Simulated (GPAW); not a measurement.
Runs of GPAW 26.7.0 on Al2Pt. Symmetry: Fm-3m, No. 225, cubic system. Conventional cell: a = 5.910 Å, b = 5.910 Å, c = 5.910 Å, α = 90.00°, β = 90.00°, γ = 90.00°. Around Pt (site symmetry m-3m) lie 8 Al at 2.56 Å. Around Al (site symmetry -43m) lie 4 Pt at 2.56 Å. 

```csv
task,level,potentials or basis,cell,k mesh,cutoff (eV),optimizer,fmax,max steps,convergence,supercell,gap on the mesh (eV),pressure (GPa),V0 of scaled cells (Å³/atom),relaxed volume (Å³/atom),B0 (GPa)
relaxation of cell and atoms,PBEsol+D3,"PAW data sets generated in the run's folder for this functional, pw",relaxed,8 × 8 × 8,600,BFGS,0.02 eV/Å,60,density=1e-05 forces=0.0001,-,none,0.1,-,16.68,-
phonons,PBE,"GPAW PAW data sets (gpaw-data 1.2.1), pw",relaxed,6 × 6 × 6,510,-,-,-,density=1e-06 eigenstates=1e-09,1 × 1 × 1,none,0.0,-,-,-
equation of state,PBEsol,"PAW data sets generated in the run's folder for this functional, pw",as given,8 × 8 × 8,600,-,-,-,-,-,-,-,(d),-,138
relaxation of cell and atoms,PBEsol,"PAW data sets generated in the run's folder for this functional, pw",relaxed,8 × 8 × 8,600,BFGS,0.02 eV/Å,60,density=1e-05 forces=0.0001,-,none,0.0,-,17.14,-
equation of state,LDA,"the program's PAW data sets (release 1.2.1) made for this functional, pw",as given,8 × 8 × 8,600,-,-,-,-,-,-,-,16.76,-,145
relaxation of cell and atoms,PBEsol+D3(BJ),"PAW data sets generated in the run's folder for this functional, pw",relaxed,8 × 8 × 8,600,BFGS,0.02 eV/Å,60,density=1e-05 forces=0.0001,-,none,0.1,-,(c),-
relaxation of cell and atoms,PBEsol+D3(BJ)+ATM,"PAW data sets generated in the run's folder for this functional, pw",relaxed,8 × 8 × 8,600,BFGS,0.02 eV/Å,60,density=1e-05 forces=0.0001,-,none,0.1,-,(a),-
band structure,LDA,"the program's PAW data sets (release 1.2.1) made for this functional, pw",as given,8 × 8 × 8,600,-,-,-,-,-,-,-3.6,-,-,-
relaxation of cell and atoms,PBEsol+D4,"PAW data sets generated in the run's folder for this functional, pw",relaxed,8 × 8 × 8,600,BFGS,0.02 eV/Å,60,density=1e-05 forces=0.0001,-,none,0.1,-,(b),-
band structure,PBEsol,"PAW data sets generated in the run's folder for this functional, pw",as given,8 × 8 × 8,600,-,-,-,-,-,-,-0.5,-,-,-
```

Alike in all rows: no spin polarisation; smearing fermi-dirac 0.05 eV.

Task: Estimate the missing entries.

Result: (a) 16.75; (b) 16.87; (c) 16.67; (d) 17.14.

Caveats: the real-space grid changes only in steps as the cell moves (some runs); pairwise dispersion overbinds metals, which lowers pressure and volume (some runs); the cutoff is short for stress and forces, so pressures can be off by a GPa or more (some runs).

A k mesh can miss the band edges, and the runs leave out spin-orbit coupling on Pt.

A gap of «none» marks a metal or a gap under the smearing width.

Not every run made on this cell is shown here.

Timing: 10 timed runs behind this took 45 s to 2.6 min of wall time each (median 58 s), on one thread of various AMD EPYC, Arm Neoverse and Intel Xeon processors. Among them: LDA band structure (3 atoms), 45 s; PBEsol cell relaxation (3 atoms), 53 s; PBEsol+D3(BJ) cell relaxation (3 atoms), 57 s; PBEsol+D4 cell relaxation (3 atoms), 1.7 min; PBEsol equation of state (3 atoms), 2.6 min; PBE phonon run, 2.6 min. The times give a sense of scale, and aren't a controlled comparison. The hosts were shared with other jobs, which can slow a run.
